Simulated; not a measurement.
## InP: estimating a transition pressure

Level of theory: DFT PBE+D3(BJ), scalar-relativistic, plane waves, PAW. Settings: cutoff 420 eV, Γ-centred meshes spaced at most about 0.3 Å⁻¹, and about 0.25 Å⁻¹ or finer for metals (2π included), Gaussian smearing. No spin polarisation.

Temperature and zero-point effects are left out. All cells are relaxed at this level.

| form | space group | conventional cell | V (Å³/atom) | E over A (meV/atom) |
| --- | --- | --- | --- | --- |
| A | F-43m (No. 216) | a = 5.894 Å | 25.59 | 0 |
| B | Fm-3m (No. 225) | a = 5.469 Å | 20.44 | 166 |

Q: Estimate the pressure at which B overtakes A in enthalpy, neglecting compression.

A: With H = E + PV and fixed volumes, the enthalpies cross at P = ΔE/(V_A − V) for a denser form of volume V). For B: 0.166 eV / 5.15 Å³ = 0.0322 eV/Å³ = 5.2 GPa. (1 eV/Å³ = 160.2 GPa.) The more open form is usually the softer one, so ΔV shrinks under load and the true crossing tends to lie higher; dense phases that weren't computed may step in before it.

Origin: A, reached from a Materials Project cell; B, reached from a cell as deposited in COD.
